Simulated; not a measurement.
Runs of the program on ScS. It takes space group Fm-3m (No. 225, cubic). Conventional cell: a = 5.166 Å, b = 5.166 Å, c = 5.166 Å, α = 90.00°, β = 90.00°, γ = 90.00°. Sc (site symmetry m-3m) is surrounded by 6 S at 2.58 Å. S (site symmetry m-3m) is surrounded by 6 Sc at 2.58 Å.

```csv
task,level,spin,cell,k mesh,cutoff (eV),smearing,gap on the mesh (eV),pressure (GPa),relaxed volume (Å³/atom)
elastic constants,LDA,off,as given,7 × 7 × 7,234,fermi-dirac 0.05 eV,none,-4.3,-
elastic constants,PBEsol,off,as given,7 × 7 × 7,234,fermi-dirac 0.05 eV,none,-1.2,-
single point,r2SCAN,"collinear, ferromagnetic start",as given,9 × 9 × 9,221,gaussian 0.05 eV,none,2.7,-
relaxation of cell and atoms,revPBE,off,relaxed,9 × 9 × 9,-,fermi-dirac 0.05 eV,-,0.0,18.13
relaxation of cell and atoms,RPBE+D3(BJ),off,relaxed,9 × 9 × 9,-,fermi-dirac 0.05 eV,-,0.0,14.55
band structure,LDA,off,as given,9 × 9 × 9,221,fermi-dirac 0.05 eV,-,-4.3,-
single point,PBEsol,off,as given,9 × 9 × 9,221,gaussian 0.05 eV,none,-1.3,-
relaxation of cell and atoms,BLYP+D3(BJ),off,relaxed,9 × 9 × 9,-,fermi-dirac 0.05 eV,-,0.0,(b)
relaxation of cell and atoms,LDA,off,relaxed,9 × 9 × 9,-,fermi-dirac 0.05 eV,-,0.0,(a)
relaxation of cell and atoms,revPBE+D4,off,relaxed,9 × 9 × 9,-,fermi-dirac 0.05 eV,-,0.0,16.95
band structure,PBEsol,off,as given,9 × 9 × 9,221,fermi-dirac 0.05 eV,-,-1.2,-
```

Alike in all rows: potentials or basis all-electron LAPW, scalar-relativistic; basis error allowed 0.001 eV/atom.

Question: Estimate the missing entries.

Answer: (a) 16.57; (b) 17.00.

Caveats: the k mesh is thin for a metal, which can move the energy by tens of meV per atom (some runs); a metal's response needs a denser mesh (some runs); elastic constants of metals need much finer meshes, so these are rough (some runs); the cell is more than 3 GPa from zero pressure, which shifts response properties (some runs); the starting moments weren't kept (some runs); the volume moved by over 15 % (some runs); the volume moved by -16 % from the deposited cell, more than functionals usually miss (some runs).

A gap of «none» marks a metal or a gap under the smearing width.

Runs at the PBE level aren't shown here.

Timing: 11 timed runs behind this (inputs of 2 atoms) needed 4.8 to 36 s of wall time each (median 14 s), on one thread of Arm Neoverse V1. Among them: PBEsol single point, 4.8 s; PBEsol band structure, 11 s; revPBE+D4 cell relaxation, 14 s; revPBE cell relaxation, 15 s; LDA elastic-constant run, 29 s; r2SCAN single point, 36 s. Launch command: `dft run input.yaml --threads 1 --pin off --max-ram 3072MiB --backend cpu --events-out ev --progress --plain --runs-dir out`. Each time covers all that its run computed. The hosts were shared, so the times are rough. The program was a development build.
